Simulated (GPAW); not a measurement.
TbO2:

```
Tb O
1.0
     0.00000    2.61000    2.61000
     2.61000    0.00000    2.61000
     2.61000    2.61000    0.00000
Tb O
1 2
Direct
  0.00000 0.00000 0.00000
  0.75000 0.75000 0.75000
  0.25000 0.25000 0.25000
```

Program: GPAW 26.7.0. Alike in all runs: task band structure; spin collinear, ferromagnetic start; cell as given; k mesh 7 × 7 × 7; cutoff (eV) 800; smearing fermi-dirac 0.05 eV.

Q: Order these runs on this cell by their pressure, lowest first.
A. level PBE; potentials or basis GPAW PAW data sets (gpaw-data 1.2.1), pw; band points 80
B. level LDA; potentials or basis the program's PAW data sets (release 1.2.1) made for this functional, pw; band points 80
C. level r2SCAN; potentials or basis GPAW PAW data sets (gpaw-data 1.2.1), pw; band points 60

A: B (0.9 GPa), C (7.8 GPa), A (13.9 GPa).

Caveats: one-centre terms of the f shell are cut off; the magnetic or orbital state may not be the lowest; the PAW data sets were made with another functional, which shifts forces and pressure a little (some runs).

Wall times with 3 atoms in the input: LDA band structure, 2.5 min; PBE band structure, 2.6 min; r2SCAN band structure, 6.7 min. They ran on one thread of Arm Neoverse V2. Each time covers all that its run computed. The hosts were shared, so the times are rough.
